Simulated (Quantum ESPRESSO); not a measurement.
Crystal: LaAs.

```
CELL_PARAMETERS angstrom
3.90118 0.00000 0.00000
0.00000 3.90118 0.00000
0.00000 0.00000 3.38872
ATOMIC_POSITIONS crystal
La 0.00000 0.00000 0.00000
As 0.50000 0.50000 0.50000
```

The cell comes from a database or a generator and needn't be the stable form of this composition.

| Property | Result |
| --- | --- |
| Program | Quantum ESPRESSO 7.5 |
| Task | single point |
| Functional | PBE |
| Potentials or basis | SSSP 1.3 efficiency PBE |
| Cutoff | 748 eV |
| Density cutoff | 5987 eV |
| k mesh | 7 × 7 × 8 |
| Occupations | fermi-dirac, width 0.05 eV |
| Spin | no spin polarisation |

On this cell: pressure 0.2 GPa; largest force under 0.003 eV/Å; band gap on the k mesh none (metal or under the smearing width).

The same run follows on a disturbed copy (atoms moved at random, drawn with an rms of 0.05 Å):

```xyz
2
Lattice="3.9012 0.0000 0.0000 0.0000 3.9012 0.0000 0.0000 0.0000 3.3887" Properties=species:S:1:pos:R:3 pbc="T T T"
La   -0.0633    0.0151   -0.0283
As    1.9229    1.9235    1.7044
```

Problem. What does the disturbed cell give?

Solution. The energy (extrapolated to zero smearing) moves by +2.3 meV/atom; pressure 0.3 GPa; largest force 0.161 eV/Å; band gap on the k mesh none (metal or under the smearing width).

Forces in eV/Å, atoms in the order of the input:
```
La   0.104 -0.123  0.009
As  -0.104  0.123 -0.009
```

Stress tensor (GPa, compression positive):
```
-0.44 -0.09  0.01
-0.09 -0.45 -0.01
 0.01 -0.01  1.79
```

Timing: of two timed runs behind this (PBE single point; inputs of 2 atoms), the shorter took 62 s of wall time and the longer 1.9 min, on one thread of Intel Xeon Platinum 8488C (Sapphire Rapids). Launch command of the longer: `OMP_NUM_THREADS=1 pw.x -in pw.in > pw.out`. The hosts were shared with other jobs, which can slow a run.
